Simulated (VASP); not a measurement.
The system is HgS.

```
CELL_PARAMETERS angstrom
4.14500 0.00000 0.00000
-2.07250 3.58968 0.00000
0.00000 0.00000 9.49600
ATOMIC_POSITIONS crystal
Hg 0.71980 0.00000 0.66667
Hg 0.00000 0.71980 0.33333
Hg 0.28020 0.28020 0.00000
S 0.48890 0.00000 0.16667
S 0.00000 0.48890 0.83333
S 0.51110 0.51110 0.50000
```

Measurements of this composition are mostly on another form, of space group No. 152.

| Item | Value |
| --- | --- |
| Program | VASP 6.6.1 |
| Task | relaxation of cell and atoms |
| Functional | PBE |
| Potentials or basis | VASP PAW PBE potentials, release 64 (Hg, S) |
| Cutoff | 300 eV |
| k mesh | 5 × 5 × 2 |
| Occupations | gaussian, width 0.03 eV |
| Spin | no spin polarisation |

At the start: pressure 4.2 GPa; volume 23.55 Å³/atom.

How do energy, volume and symmetry change on relaxing?

Over 23 steps the energy falls by 25.5 meV/atom and the volume is 26.93 Å³/atom (+14.4 %); space group P3_221 (No. 154, to 0.05 Å).

Step by step:
```tsv
step	energy change (eV)	largest force (eV/Å)	pressure (GPa)	volume (Å³)
1	0.0000	0.4123	4.20	141.29
2	-0.0754	0.4109	-1.71	154.29
3	-0.1079	0.1430	0.12	149.40
4	-0.1128	0.1275	0.10	149.97
5	-0.1239	0.0781	0.07	151.69
6	-0.1304	0.1105	0.13	155.11
7	-0.1308	0.1019	0.12	154.54
8	-0.1338	0.0934	-0.31	156.18
9	-0.1341	0.0911	-0.40	156.60
10	-0.1356	0.0868	-0.35	156.71
11	-0.1398	0.0702	-0.26	157.05
12	-0.1457	0.0418	-0.04	157.71
13	-0.1477	0.0373	0.40	159.04
14	-0.1486	0.0146	0.23	158.54
15	-0.1503	0.0545	0.00	159.86
16	-0.1505	0.0709	-0.10	160.41
17	-0.1520	0.0368	0.00	160.70
18	-0.1525	0.0178	0.07	160.93
19	-0.1522	0.0444	0.22	161.39
20	-0.1526	0.0157	0.12	161.09
21	-0.1527	0.0179	-0.12	161.99
22	-0.1528	0.0114	-0.01	161.62
23	-0.1529	0.0087	0.00	161.60
```

Final structure:
```yaml
crystal:
  lattice:
    - [4.38142, 0.00000, 0.00000]
    - [-2.19071, 3.79442, 0.00000]
    - [0.00000, 0.00000, 9.72043]
  atoms:
    - { symbol: Hg, position: [0.75600, 0.00000, 0.66667] }
    - { symbol: Hg, position: [0.00000, 0.75600, 0.33333] }
    - { symbol: Hg, position: [0.24400, 0.24400, 0.00000] }
    - { symbol: S, position: [0.46131, 0.00000, 0.16667] }
    - { symbol: S, position: [0.00000, 0.46131, 0.83333] }
    - { symbol: S, position: [0.53869, 0.53869, 0.50000] }
```

Caveat: the cutoff is under 1.25 times the usual one of these potentials, so pressure, stress and relaxed cells hold a basis-set (Pulay) error; the volume moved by +14 % from the deposited cell, more than functionals usually miss.

Cost: the PBE cell relaxation behind this (6 atoms in its input) took 2.4 min (wall time) on 2 MPI ranks of Intel Xeon Platinum 8488C (Sapphire Rapids). Command: `mpirun -np 2 vasp_std > vasp.out`. The host was shared with other jobs, which can slow a run.
